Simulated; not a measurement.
## TiAu: convergence with k mesh

Crystal: TiAu.

```
CELL_PARAMETERS angstrom
2.98648 0.00000 0.00000
-1.49324 2.58636 0.00000
0.00000 0.00000 4.55402
ATOMIC_POSITIONS crystal
Au 0.32064 0.65722 0.50385
Ti 0.01452 0.01342 0.99395
```

The cell comes from a database or a generator and needn't be the stable form of this composition.

The cell isn't the ideal one: atoms moved at random, drawn with an rms of 0.05 Å.

* Program: an electronic-structure code
* Task: convergence study
* Functional: r2SCAN
* Potentials or basis: PseudoDojo standard (PBE files)
* Cutoff: 1143 eV
* Density cutoff: 4572 eV
* k mesh: 3 × 3 × 2
* Occupations: methfessel-paxton, width 0.1 eV
* Spin: no spin polarisation

These are the settings of the first run; the series varies k mesh, with any setting tied to it.

Hardware: 2 threads of Intel(R) Xeon(R) Processor @ 2.70GHz, with other jobs on the host.

```csv
k mesh,"energy less the tightest run, at zero smearing (meV/atom)",pressure (GPa),largest force (eV/Å),SCF cycles,CPU time (s),peak memory (GiB)
3 × 3 × 2,-111.68,-6.20,0.264,16,22,0.49
4 × 4 × 2,51.53,-4.18,0.310,11,16,0.51
5 × 5 × 3,-4.73,-3.95,0.309,15,55,0.52
6 × 6 × 4,3.66,-4.26,0.229,12,63,0.57
7 × 7 × 4,3.51,-3.82,0.245,12,64,0.6
9 × 9 × 5,-0.18,-4.01,0.258,12,140,0.77
12 × 12 × 7,-1.00,-4.02,0.276,12,310,1.2
14 × 14 × 8,-0.41,-3.98,0.261,12,390,1.7
17 × 17 × 10,0.00,-3.99,0.263,12,640,2.7
```

Against the tightest run, the energy stays within 1 meV/atom from 14 × 14 × 8 on; the pressure stays within 0.1 GPa from 9 × 9 × 5 on; the largest force stays within 0.005 eV/Å from 14 × 14 × 8 on. Meshes of other sizes hit other points, so gaps and Fermi surfaces needn't settle smoothly. The tightest run that finished is the yardstick and may itself not be fully converged.

Caveat, for the tightest run too: the meta-GGA runs on potentials made for a GGA; the potentials were made for another functional, which shifts forces and pressure. The run has no spin-orbit coupling, so splittings on Au are missing.
